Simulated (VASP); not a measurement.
Here is a VASP 6.6.1 calculation.

INCAR

```
ALGO = Normal ; EDIFF = 1E-8
ENCUT = 520 ; GGA = PE
ISIF = 2 ; ISMEAR = -1
LASPH = T ; LCHARG = F
LEFG = T ; LREAL = F
LWAVE = F ; NBANDS = 17
NELM = 80 ; PREC = Accurate
SIGMA = 0.01
```

KPOINTS

```
k-points
0
Gamma
  6 6 6
```

File POSCAR:

```
TlBr
1.0
    4.0103056021      0.0000000000      0.0000000000
    0.0000000000      4.0103056021      0.0000000000
    0.0000000000      0.0000000000      3.8906000000
Tl Br
1 1
Direct
    0.0000000000      0.0000000000      0.0000000000
    0.5000000000      0.5000000000      0.5000000000
```

Potentials or basis: VASP PAW PBE potentials, release 64 (Tl_d, Br).

Run with:

```sh
$ cat potpaw_PBE.64/Tl_d/POTCAR potpaw_PBE.64/Br/POTCAR > POTCAR
$ mpirun -np 1 vasp_std > vasp.out
```

Question: Estimate the band gap on the k mesh.

Answer: 1.70 eV, indirect (least direct gap 1.78 eV).

Question: Predict the pressure.

Answer: 1.4 GPa.

Stress tensor (GPa, compression positive):
```
1.14 0.00 0.00
0.00 1.14 0.00
0.00 0.00 1.92
```

Caveat: spin-orbit coupling is left out, which as a rule narrows the gap of such compounds by several tenths of an eV. A k mesh can miss the band edges.

Time and hardware: the VASP run behind this (2 atoms in its input) needed 22 s (wall time) on one MPI rank of Intel Xeon Platinum 8488C (Sapphire Rapids). The host was shared with other jobs.
